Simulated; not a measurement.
Bi2Te2Se, 5 atoms in the cell. The structure is monoclinic, space group C2/m (No. 12). Conventional cell: a = 7.486 Å, b = 4.235 Å, c = 10.876 Å, α = 90.00°, β = 103.26°, γ = 90.00°. Bi (site symmetry m) is surrounded by 3 Te at 3.02 to 3.05 Å and 3 Se at 3.08 to 3.11 Å. Te (site symmetry m) is surrounded by 3 Bi at 3.02 to 3.05 Å. Se (site symmetry 2/m) has 6 Bi at 3.08 to 3.11 Å as nearest neighbours. The cell is a database's computed one. The cell isn't the ideal one: strained by -2 %.

```yaml
Program: an electronic-structure code
Task: single point
Functional: PBE
Potentials_or_basis: built-in PAW
Cutoff: "420 eV (not typed: the program's choice for these potentials)"
k_mesh: 5 × 5 × 5
Occupations: fermi-dirac, width 0.05 eV
Spin: no spin polarisation
```

Potentials or basis: built-in PAW.

Run with:

```sh
$ dft run input.yaml --threads 2 --pin off --max-ram 5632MiB --backend cpu --events-out ev --progress --plain --runs-dir out
```

Hardware: 2 threads of Intel(R) Xeon(R) Processor @ 2.70GHz, on a shared host.

Estimate the wall time of this run.

Wall time 12 s on 2 threads of Intel(R) Xeon(R) Processor @ 2.70GHz, with other jobs on the host, peak memory 0.62 GiB. Counts: scf iterations 8, plane waves 3251, k points 39, bands 47.
